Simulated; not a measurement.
**Bi2Te3: As on a Bi site**

Theory: DFT PBE, scalar-relativistic, plane waves, PAW. Run with 420 eV cutoff, 2×2×2 k-mesh, Gaussian smearing of 0.01 eV, no spin polarisation.

Host crystal, relaxed:

```
CELL_PARAMETERS angstrom
2.22331 1.28363 10.71866
-2.22331 1.28363 10.71866
0.00000 -2.56725 10.71866
ATOMIC_POSITIONS crystal
Bi 0.60277 0.60277 0.60277
Bi 0.39723 0.39723 0.39723
Te 0.78402 0.78402 0.78402
Te 0.00000 0.00000 0.00000
Te 0.21598 0.21598 0.21598
```

Supercell of 35 atoms, rows in host cell vectors: -1 3 -2; 2 1 -3; 0 1 -2. Atoms relax at the host's cell, keeping the symmetry that the supercell leaves at the site. The cell is small, so energies carry finite-size errors of tenths of an eV. The host's Kohn–Sham gap is 0.54 eV. Atoms are taken from and returned to the elements' standard states.

Spin-orbit coupling is left out, which matters for the bands and energies of heavy elements.

Defect: As on a Bi site set at (0.603, 0.603, 0.603) of the host cell. Before relaxation its nearest neighbours are 3 Te at 3.09 Å, 3 Te at 3.29 Å.

```json
{"charge": "0", "E_f at the valence band top (eV)": "0.70", "moment (μB)": "0.00", "largest move (Å)": "0.29", "atoms near the site": "3 Te at 2.77 Å, 3 Te at 3.28 Å"}
```

Cost: 2 runs of about 12 core-minutes in all, on Intel Xeon 6975P-C (Granite Rapids) (shared hosts).